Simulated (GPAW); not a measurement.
# CaGaSiH (P3m1) in GPAW: convergence with density grid spacing (A)

Aim: find how far density grid spacing (A) must go before the results for CaGaSiH settle, at PBEsol. This setting moves, with any that are tied to it; all else stays.

Program: GPAW 26.7.0. These are calculated values, not measurements. Logs are shortened: lines on timing, memory, paths and dates and some standing lists are left out, and cuts for length are marked. The log counts tension as positive stress, the text compression.

## (1) The crystal as given

Symmetry: P3m1, No. 156, trigonal system. Conventional cell: a = 4.091 Å, b = 4.091 Å, c = 4.763 Å, α = 90.00°, β = 90.00°, γ = 120.00°. Ga (site symmetry 3m) has 1 H at 1.75 Å as nearest neighbours. Ca (site symmetry 3m) has 3 H at 2.39 Å as nearest neighbours. Si (site symmetry 3m) is surrounded by 3 Ga at 2.43 Å. Around H (site symmetry 3m) lie 1 Ga at 1.75 Å.

## (2) With density grid spacing (A) 0.24

The input, run.py:

```python
from ase.dft.bandgap import bandgap
from ase.io import read, write
from ase.units import GPa
from gpaw import GPAW, PW, setup_paths

setup_paths.insert(0, '.')

atoms = read('CaGaSiH.xyz')

calc = GPAW(mode=PW(600),
            h=0.24,
            xc='PBEsol',
            kpts={'size': (6, 6, 4), 'gamma': True},
            occupations={'name': 'fermi-dirac', 'width': 0.05},
            nbands=20,
            convergence={'density': 1e-05, 'energy': 1e-05},
            maxiter=100,
            txt='gpaw.txt')
atoms.calc = calc
energy = atoms.get_potential_energy()
forces = atoms.get_forces()
stress = atoms.get_stress()
calc.write('gs.gpw')
write('result.traj', atoms)
print(f'Energy: {energy:.6f} eV')
print('Forces (eV/A):')
print(forces.round(4))
print('Stress (GPa):', (stress / GPa).round(3))
print('Fermi level:', round(calc.get_fermi_level(), 4), 'eV')
print(f'Gap: {bandgap(calc)[0]:.4f} eV, direct: {bandgap(calc, direct=True)[0]:.4f} eV')
```

The input, CaGaSiH.xyz:

```xyz
4
Lattice="4.0911000000 0.0000000000 0.0000000000 -2.0455500000 3.5429965294 0.0000000000 0.0000000000 0.0000000000 4.7628000000" Properties=species:S:1:pos:R:3 pbc="T T T"
Ga     0.0000000000      0.0000000000      2.6519270400
Ca    -0.0000000002      2.3619976864      0.0000000000
Si     2.0455500002      1.1809988430      2.0656263600
H      0.0000000000      0.0000000000      4.4055900000
```

Potentials or basis: PAW data sets generated in the run's folder for this functional, pw.

Launch:

```bash
$ gpaw-setup -f PBEsol Ca Ga H Si
$ OMP_NUM_THREADS=1 python run.py
```

gpaw.txt:

```text
__  _  _
 | _ |_)|_||  |
 |__||  | ||/\| - 26.7.0

Input parameters:
  mode=PW(ecut=600.0),
  convergence={'density': 1e-05, 'energy': 1e-05},
  h=0.24,
  kpts=MonkhorstPack(size=(6, 6, 4), gamma=True),
  maxiter=100,
  nbands=20,
  occupations=Occupations(name='fermi-dirac', width=0.05),
  xc=XC(name='PBEsol')

Diagonalizing LCAO Hamiltonian
Converting LCAO to pw mode

       H

       Ga    Si

         Ca

Atoms  # Å, Bohr magnetons
|   | symbol |         x |        y |        z |    initial magnetic moments |
|---|--------|-----------|----------|----------|-----------------------------|
| 0 |     Ga |  0.000000 | 0.000000 | 2.651927 | ( 0.0000,  0.0000,  0.0000) |
| 1 |     Ca | -0.000000 | 2.361998 | 0.000000 | ( 0.0000,  0.0000,  0.0000) |
| 2 |     Si |  2.045550 | 1.180999 | 2.065626 | ( 0.0000,  0.0000,  0.0000) |
| 3 |      H |  0.000000 | 0.000000 | 4.405590 | ( 0.0000,  0.0000,  0.0000) |

Unit cell  # Å
| periodic |         x |        y |        z |  lengths |     angles |
|----------|-----------|----------|----------|----------|------------|
|      yes |  4.091100 | 0.000000 | 0.000000 | 4.091100 |  90.000000 |
|      yes | -2.045550 | 3.542997 | 0.000000 | 4.091100 |  90.000000 |
|      yes |  0.000000 | 0.000000 | 4.762800 | 4.762800 | 120.000000 |

Number of symmetries: 6
Symmetry operations  # r_c * U_cc + t_c -> r_c
|   | kind |            matrix            |
|---|------|------------------------------|
| 0 |  σ   |  1, 1, 0,  0,-1, 0,  0, 0, 1 |
| 1 |  E   |  1, 0, 0,  0, 1, 0,  0, 0, 1 |
| 2 |  C3  |  0, 1, 0, -1,-1, 0,  0, 0, 1 |
| 3 |  σ   |  0,-1, 0, -1, 0, 0,  0, 0, 1 |
| 4 |  σ   | -1, 0, 0,  1, 1, 0,  0, 0, 1 |
| 5 |  C3  | -1,-1, 0,  1, 0, 0,  0, 0, 1 |

BZ-sampling:
  Number of BZ points: 144
  Number of IBZ points: 24

  Monkhorst-Pack size: [6, 6, 4]
  Monkhorst-Pack shift: [0.08333333333333333, 0.08333333333333333, 0.125]

K-points  # in reciprocal-cell coordinates
|     |                                coordinates |     weight |
|-----|--------------------------------------------|------------|
|   0 | (  0.00000000,   0.00000000,   0.00000000) | 0.00694444 |
|   1 | (  0.00000000,   0.00000000,   0.25000000) | 0.01388889 |
|   2 | (  0.00000000,   0.00000000,   0.50000000) | 0.00694444 |
|   3 | (  0.16666667,   0.00000000,  -0.25000000) | 0.04166667 |
|   4 | (  0.16666667,   0.00000000,   0.00000000) | 0.04166667 |
|   5 | (  0.16666667,   0.00000000,   0.25000000) | 0.04166667 |
|   6 | (  0.16666667,   0.00000000,   0.50000000) | 0.04166667 |
|   7 | (  0.33333333,  -0.16666667,   0.00000000) | 0.04166667 |
|   8 | (  0.33333333,  -0.16666667,   0.25000000) | 0.08333333 |
|   9 | (  0.33333333,  -0.16666667,   0.50000000) | 0.04166667 |
| ... |                                            |            |
|  23 | (  0.50000000,   0.50000000,   0.50000000) | 0.02083333 |

Plane wave coefficients: 2324
Cutoff: 600.0 eV

Spin-components: 1 (collinear spins)
Bands:           20
Projectors:      18
Spin-degeneracy: 2
Datatype:        complex128

Parallelization:
  kpt:    1
  domain: 1
  band:   1

Density:
  Valence electrons: 18.0
  Components: 1
  Grid points: [18 18 20]
  Charge: 0.0  # |e|

Potential:
  Grid points: [18 18 20]

species:
  Ga:
    name:    Gallium
    Z:       31.0
    valence: 3
    core:    28
    charge:  0.0  # [|e|]
    compensation charges:
      type: gauss
      rc: 0.37  # [Å]
      lmax: 2
    cutoffs:
      filter: 2.06  # [Å]
      core: 4.17  # [Å]
    projectors
    | kind |    occ | energy [eV] | rcut [Å] |
    |------|--------|-------------|----------|
    |   4s |  2.000 |      -8.959 |    1.164 |
    |   4p |  1.000 |      -2.572 |    1.164 |
    |    s |        |      18.252 |    1.164 |
    |    p |        |      24.640 |    1.164 |
    |    d |        |       0.000 |    1.164 |

    Using partial waves for Ga as LCAO basis

  Ca:
    name:    Calcium
    Z:       20.0
    valence: 10
    core:    10
    charge:  0.0  # [|e|]
    compensation charges:
      type: gauss
      rc: 0.37  # [Å]
      lmax: 2
    cutoffs:
      filter: 2.10  # [Å]
      core: 1.17  # [Å]
    projectors
    | kind |    occ | energy [eV] | rcut [Å] |
    |------|--------|-------------|----------|
    |   3s |  2.000 |     -46.952 |    1.175 |
    |   4s |  2.000 |      -3.764 |    1.175 |
    |   3p |  6.000 |     -27.950 |    1.154 |
    |    p |        |      -0.738 |    1.154 |
    |    d |        |       0.000 |    0.937 |

    Using partial waves for Ca as LCAO basis

  Si:
    name:    Silicon
    Z:       14.0
    valence: 4
    core:    10
    charge:  0.0  # [|e|]
    compensation charges:
      type: gauss
      rc: 0.33  # [Å]
      lmax: 2
    cutoffs:
      filter: 1.86  # [Å]
      core: 2.06  # [Å]
    projectors
    | kind |    occ | energy [eV] | rcut [Å] |
    |------|--------|-------------|----------|
    |   3s |  2.000 |     -10.768 |    1.058 |
    |   3p |  2.000 |      -4.057 |    1.058 |
    |    s |        |      16.444 |    1.058 |
    |    p |        |      23.155 |    1.058 |
    |    d |        |       0.000 |    1.058 |

    Using partial waves for Si as LCAO basis

  H:
    name:    Hydrogen
    Z:       1.0
    valence: 1
    core:    0
    charge:  0.0  # [|e|]
    compensation charges:
      type: gauss
      rc: 0.15  # [Å]
      lmax: 2
    cutoffs:
      filter: 0.85  # [Å]
      core: 0.53  # [Å]
    projectors
    | kind |    occ | energy [eV] | rcut [Å] |
    |------|--------|-------------|----------|
    |   1s |  1.000 |      -6.334 |    0.476 |
    |    s |        |      20.878 |    0.476 |
    |    p |        |       0.000 |    0.476 |

    Using partial waves for H as LCAO basis

Reference energy: -79215.929096  # eV

eigensolver:
  PPCG
  Converge bands: occupied
  niter=2

density mixing:
  MSR1-Mixer
  Pratt-step length: 0.05
  Maximum mixing coefficient: 0.75
  Old densities: 10
  SVD Regularization: 0.005
  Good broyden scale: 1.0
  Trust region scale: 1.0
  Backstep threshold: 4.0
  History deletion threshold: 6.0
  Fourier metric: weight=20.0, sigma=0.015

occupation numbers:
  Fermi-Dirac:
    width: 0.0500  # eV

poisson solver:
  ecut: 4800.0  # eV

xc functional:
  name: PBEsol with 2 nearest neighbor stencil

convergence criteria:
- Maximum integral of absolute [dens]ity change: 1e-05 electrons / valence electron
- Maximum [total energy] change in last 3 cyles: 1e-05 eV / valence electron
- Maximum integral of absolute [eigenst]ate change: 4e-08 eV^2 / valence electron
maximum number of iterations: 100

SCF iterations
|iter     | |      energy | eigst |  dens |
|---------|-|-------------|-------|-------|
|iter:   1| |  -16.482794 | +0.14 |       |
|iter:   2| |  -16.514952 | -1.37 | -1.03 |
|iter:   3| |  -16.354473 | -2.29 | -1.08 |
|iter:   4| |  -16.292654 | -3.10 | -1.38 |
|iter:   5| |  -16.263797 | -3.13 | -1.70 |
|iter:   6| |  -16.263633 | -4.79 | -2.41 |
|iter:   7| |  -16.263608 | -5.66 | -2.79 |
|iter:   8| |  -16.263606c| -6.48 | -3.37 |
|iter:   9| |  -16.263607c| -7.89c| -3.98 |
|iter:  10| |  -16.263607c| -8.10c| -4.63 |
|iter:  11| |  -16.263607c| -8.85c| -5.32c|

Converged in 11 steps
Energy contributions relative to reference atoms: (reference = -79215.929096)

Energy contributions:
  Kinetic:          26.532425
  Coulomb:         -20.635459
  Zero:             -0.579680
  External:          0.000000
  Xc:              -21.580384
  Entropy:          -0.001018
  Spinorbit:         0.000000
  ----------------------------
  Free energy:     -16.264116
  Extrapolated:    -16.263607

dipole moment: (-7.144009, -10.272130, -14.769128)  # |e|*Ang

Fermi level: 5.785
Eigenvalues  # (at kpt = [0.000, 0.000, 0.000])
| band index |      eig [eV] | occ [0-2] |
|------------|---------------|-----------|
|          0 |       -35.433 |     2.000 |
|          1 |       -16.625 |     2.000 |
|          2 |       -16.508 |     2.000 |
|          3 |       -16.508 |     2.000 |
|          4 |        -4.980 |     2.000 |
|          5 |         0.937 |     2.000 |
[... 9 lines left out ...]
|         15 |         9.369 |     0.000 |
|         16 |         9.369 |     0.000 |
|        ... |               |           |
|         19 |        14.248 |     0.000 |

Gap: 0.178 eV
Transition (v -> c):
  (s=0, k=2, n=8, [0.00, 0.00, 0.50]) -> (s=0, k=21, n=9, [0.50, 0.50, 0.00])
Direct/indirect transitions are different
Direct gap: 1.286 eV
Transition at: (s=0, k=21, n=8, [0.50, 0.50, 0.00])

Forces  # eV/Ang
|        x |       y |        z |
|----------|---------|----------|
| -0.00000 | 0.00000 | -0.16847 |  # Ga   0
|  0.00000 | 0.00000 | -0.00959 |  # Ca   1
|  0.00000 | 0.00000 | -0.05072 |  # Si   2
|  0.00000 | 0.00000 |  0.23017 |  # H    3

Stress tensor  # eV/Ang^3
|         x |        y |         z |
|-----------|----------|-----------|
|  0.006590 | 0.000000 | -0.000000 |
|  0.000000 | 0.006590 |  0.000000 |
| -0.000000 | 0.000000 |  0.007580 |

# Writing to gs.gpw (mode='')
```

stdout:

```text
Energy: -16.263607 eV
Forces (eV/A):
[[-0.      0.     -0.1685]
 [ 0.      0.     -0.0096]
 [ 0.      0.     -0.0507]
 [ 0.      0.      0.2302]]
Stress (GPa): [ 1.056  1.056  1.214  0.    -0.     0.   ]
Fermi level: 5.7846 eV
Gap: 0.1778 eV, direct: 1.2865 eV
```

Wall time 18 s (1 thread of Arm Neoverse V1, shared host); peak memory 0.17 GiB.

What came out:

```yaml
Free_energy: -16.2641 eV
Pressure: -1.1 GPa
Largest_force: 0.230 eV/Å
Band_gap_on_the_k_mesh: 0.18 eV, indirect (least direct gap 1.29 eV)
```

## (3) With density grid spacing (A) 0.2

Changes to run.py since step 2:

```diff
@@ -10,3 +10,3 @@
 calc = GPAW(mode=PW(600),
-            h=0.24,
+            h=0.2,
             xc='PBEsol',
```

CaGaSiH.xyz is that of step 2.

Potentials or basis: PAW data sets generated in the run's folder for this functional, pw.

Launch:

```bash
$ gpaw-setup -f PBEsol Ca Ga H Si
$ OMP_NUM_THREADS=1 python run.py
```

Run time: 22 s. Hardware: 1 thread of Arm Neoverse V1, shared host; peak memory 0.18 GiB.

Results:

```yaml
Free_energy: -16.2635 eV
Pressure: -1.1 GPa
Largest_force: 0.230 eV/Å
Band_gap_on_the_k_mesh: 0.18 eV, indirect (least direct gap 1.29 eV)
```

## (4) With density grid spacing (A) 0.17

Changes to run.py since step 3:

```diff
@@ -10,3 +10,3 @@
 calc = GPAW(mode=PW(600),
-            h=0.2,
+            h=0.17,
             xc='PBEsol',
```

CaGaSiH.xyz is that of step 3.

Launch:

```bash
$ gpaw-setup -f PBEsol Ca Ga H Si
$ OMP_NUM_THREADS=1 python run.py
```

Run time: 26 s. Hardware: 1 thread of Arm Neoverse V1, shared host; peak memory 0.18 GiB.

What came out:

```yaml
Free_energy: -16.2630 eV
Pressure: -1.1 GPa
Largest_force: 0.230 eV/Å
Band_gap_on_the_k_mesh: 0.18 eV, indirect (least direct gap 1.29 eV)
```

## (5) With density grid spacing (A) 0.15

Changes to run.py since step 4:

```diff
@@ -10,3 +10,3 @@
 calc = GPAW(mode=PW(600),
-            h=0.17,
+            h=0.15,
             xc='PBEsol',
```

CaGaSiH.xyz is that of step 4.

Launch:

```bash
$ gpaw-setup -f PBEsol Ca Ga H Si
$ OMP_NUM_THREADS=1 python run.py
```

Wall time 32 s (1 thread of Arm Neoverse V1, shared host); peak memory 0.19 GiB.

The run converged. Its results:

* Free energy: -16.2629 eV
* Pressure: -1.1 GPa
* Largest force: 0.230 eV/Å
* Band gap on the k mesh: 0.18 eV, indirect (least direct gap 1.29 eV)

## (6) With density grid spacing (A) 0.13

Changes to run.py since step 5:

```diff
@@ -10,3 +10,3 @@
 calc = GPAW(mode=PW(600),
-            h=0.15,
+            h=0.13,
             xc='PBEsol',
```

CaGaSiH.xyz is that of step 5.

Potentials or basis: PAW data sets generated in the run's folder for this functional, pw.

Launch:

```bash
$ gpaw-setup -f PBEsol Ca Ga H Si
$ OMP_NUM_THREADS=1 python run.py
```

Run time: 38 s. Hardware: 1 thread of Arm Neoverse V1, shared host; peak memory 0.21 GiB.

The run converged. Its results:

| Item | Value |
| --- | --- |
| Free energy | -16.2627 eV |
| Pressure | -1.1 GPa |
| Largest force | 0.230 eV/Å |
| Band gap on the k mesh | 0.18 eV, indirect (least direct gap 1.29 eV) |

## (7) With density grid spacing (A) 0.11

Changes to run.py since step 6:

```diff
@@ -10,3 +10,3 @@
 calc = GPAW(mode=PW(600),
-            h=0.13,
+            h=0.11,
             xc='PBEsol',
```

CaGaSiH.xyz is that of step 6.

Launch:

```bash
$ gpaw-setup -f PBEsol Ca Ga H Si
$ OMP_NUM_THREADS=1 python run.py
```

Run time: 73 s. Hardware: 1 thread of Arm Neoverse V1, shared host; peak memory 0.25 GiB.

The run converged. Its results:

```yaml
Free_energy: -16.2626 eV
Pressure: -1.1 GPa
Largest_force: 0.230 eV/Å
Band_gap_on_the_k_mesh: 0.18 eV, indirect (least direct gap 1.29 eV)
```

## (8) With density grid spacing (A) 0.09

Changes to run.py since step 7:

```diff
@@ -10,3 +10,3 @@
 calc = GPAW(mode=PW(600),
-            h=0.11,
+            h=0.09,
             xc='PBEsol',
```

CaGaSiH.xyz is that of step 7.

Launch:

```bash
$ gpaw-setup -f PBEsol Ca Ga H Si
$ OMP_NUM_THREADS=1 python run.py
```

It took 1.9 min on 1 thread of Arm Neoverse V1, shared host; peak memory 0.34 GiB.

It converged, with:

| Item | Value |
| --- | --- |
| Free energy | -16.2626 eV |
| Pressure | -1.1 GPa |
| Largest force | 0.230 eV/Å |
| Band gap on the k mesh | 0.18 eV, indirect (least direct gap 1.29 eV) |

## (9) Summary

```csv
density grid spacing (A),"energy less the tightest run, at zero smearing (meV/atom)",SCF cycles,CPU time (s),peak memory (GiB)
0.24,-0.38,11,18,0.17
0.2,-0.24,11,22,0.18
0.17,-0.10,11,26,0.18
0.15,-0.07,11,32,0.19
0.13,-0.03,11,38,0.21
0.11,-0.01,11,73,0.25
0.09,0.00,11,110,0.34
```

Against the tightest run, the energy stays within 1 meV/atom from 0.24 on. The tightest run that finished is the yardstick and may itself not be fully converged.
